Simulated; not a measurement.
# How far is PAW off for YS?

```
CELL_PARAMETERS angstrom
0.00000 2.76250 2.76250
2.76250 0.00000 2.76250
2.76250 2.76250 0.00000
ATOMIC_POSITIONS crystal
Y 0.50000 0.50000 0.50000
S 0.00000 0.00000 0.00000
```

Atoms are numbered in the order listed.

The conventional cell has a = 5.525 Å, b = 5.525 Å, c = 5.525 Å, α = 90.00°, β = 90.00°, γ = 90.00°. Y (atom 1) has 6 S at 2.76 Å as nearest neighbours. S (atom 2) has 6 Y at 2.76 Å as nearest neighbours.

The cell is the one relaxed in the Materials Project (mp-1534), not relaxed further here; entries there can be hypothetical.

Spin polarisation is left out, and whether a magnetic state lies lower isn't shown here.

Methods: DFT, LDA, PAW with the program's default frozen-core files, scalar-relativistic; DFT, LDA, all-electron LAPW, scalar-relativistic.

For PAW: a Γ-centred 10×10×10 k mesh, Fermi–Dirac smearing of 0.03 eV, cutoff 420 eV, no spin polarisation; the PAW files were made with PBE, and the program remakes their frozen cores for this functional. LAPW targets a basis error of 0.25 meV/atom. The runs share mesh, smearing and spin set-up. Plane-wave (PAW) pressures include the program's estimate of the Pulay term.

Stress and pressure are positive in compression.

Levels count from the Fermi level.

PAW results:

```csv
quantity,PAW
pressure (GPa),-5.73
highest filled level at U (eV),-0.611
lowest empty level at U (eV),2.851
highest filled level at L (eV),-5.201
lowest empty level at L (eV),1.974
highest filled level at W (eV),-5.172
lowest empty level at W (eV),0.793
```

Q: What does all-electron LAPW give for the same quantities?

A: 
| quantity | LAPW |
| --- | --- |
| pressure (GPa) | -5.71 |
| highest filled level at U (eV) | -0.611 |
| lowest empty level at U (eV) | 2.852 |
| highest filled level at L (eV) | -5.201 |
| lowest empty level at L (eV) | 1.975 |
| highest filled level at W (eV) | -5.171 |
| lowest empty level at W (eV) | 0.793 |

Timing: of two timed runs behind this (inputs of 2 atoms), the shorter took 12 s of wall time and the longer 15 s, on one thread (processor not recorded). The program was a development build.
